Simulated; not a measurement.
Be2B, one cell by several methods

```yaml
crystal:
  lattice:
    - [0.04670, 2.35835, 2.35835]
    - [2.35835, 0.04670, 2.35835]
    - [2.35835, 2.35835, 0.04670]
  atoms:
    - { symbol: Be, position: [0.25000, 0.25000, 0.25000] }
    - { symbol: Be, position: [0.75000, 0.75000, 0.75000] }
    - { symbol: B, position: [0.00000, 0.00000, 0.00000] }
```

Atom numbers follow the list: Be1, Be2, B3.

The cell comes from COD entry 9009052, which wasn't checked; take it as a given geometry. The listed cell was then made from it by scaling, straining or moving an atom.

Levels of theory: DFT, PBEsol, PAW with the program's default frozen-core files, scalar-relativistic; DFT, PBEsol, all-electron PAW with datasets made for the crystal, scalar-relativistic; DFT, PBEsol, all-electron LAPW, scalar-relativistic.

For PAW: a Γ-centred 12×12×12 k mesh, Fermi–Dirac smearing of 0.03 eV, cutoff 420 eV, no spin polarisation; the PAW files were made with PBE, and the program remakes their frozen cores for this functional. The crystal-made all-electron datasets (AE datasets) take a cutoff of 260 eV at this cell. LAPW targets a basis error of 1 meV/atom. The runs share mesh, smearing and spin set-up. Plane-wave (PAW) pressures include the program's estimate of the Pulay term.

Stress and pressure are positive in compression.

The change that made this cell: equal xy, yz and zx engineering shear strains of +2 %.

```csv
quantity,PAW,AE datasets,LAPW
pressure (GPa),-9.78,-9.86,-9.85
stress yz (GPa),-2.56,-2.56,-2.56
stress xz (GPa),-2.56,-2.56,-2.56
stress xy (GPa),-2.56,-2.56,-2.56
"force on Be1, y (eV/Å)",-0.037,-0.037,-0.037
```

PAW's pressure differs from the LAPW value by +0.07 GPa.

Cost: 3 timed runs behind this (inputs of 3 atoms) took 2.6 to 12 s of wall time each, on one thread of Arm Neoverse V2. Launch command: `dft run input.yaml --threads 1 --pin off --max-ram 4096MiB --backend cpu --events-out ev --progress --plain --runs-dir out`. The hosts were shared, so the times are rough. The program was a development build.
